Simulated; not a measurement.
**SnSb: single point with r2SCAN+D4**

SnSb:

```xyz
2
Lattice="4.3346 0.0000 0.0000 2.1673 3.7538 0.0000 2.1673 1.2513 3.5392" Properties=species:S:1:pos:R:3 pbc="T T T"
Sb    4.3000    2.4412    1.8569
Sn    4.3474    4.8966    3.5167
```

The cell isn't the ideal one: atoms moved at random, drawn with an rms of 0.15 Å.

```yaml
Program: an electronic-structure code
Task: single point
Functional: r2SCAN
Dispersion: D4
Potentials_or_basis: SPMS NC
Cutoff: 653 eV
Density_cutoff: 2612 eV
k_mesh: 6 × 6 × 6
Occupations: methfessel-paxton, width 0.1 eV
Spin: no spin polarisation
```

| Quantity | Value |
| --- | --- |
| Pressure | -0.8 GPa |
| Largest force | 0.219 eV/Å |

Forces in eV/Å, atoms in the order of the input:
```
Sb   0.079 -0.083 -0.187
Sn  -0.079  0.083  0.187
```

Stress tensor (GPa, compression positive):
```
-1.13  0.12 -0.35
 0.12 -0.67  0.44
-0.35  0.44 -0.71
```

It took 22 s on 2 threads of Arm Neoverse V1, with other jobs on the host, peak memory 0.63 GiB.

Caveat: the meta-GGA runs on potentials made for a GGA; the pressure holds a Pulay correction of +0.4 GPa for the finite cutoff; the potentials were made for another functional, which shifts forces and pressure. Spin-orbit coupling is left out, which matters for the levels of Sb.
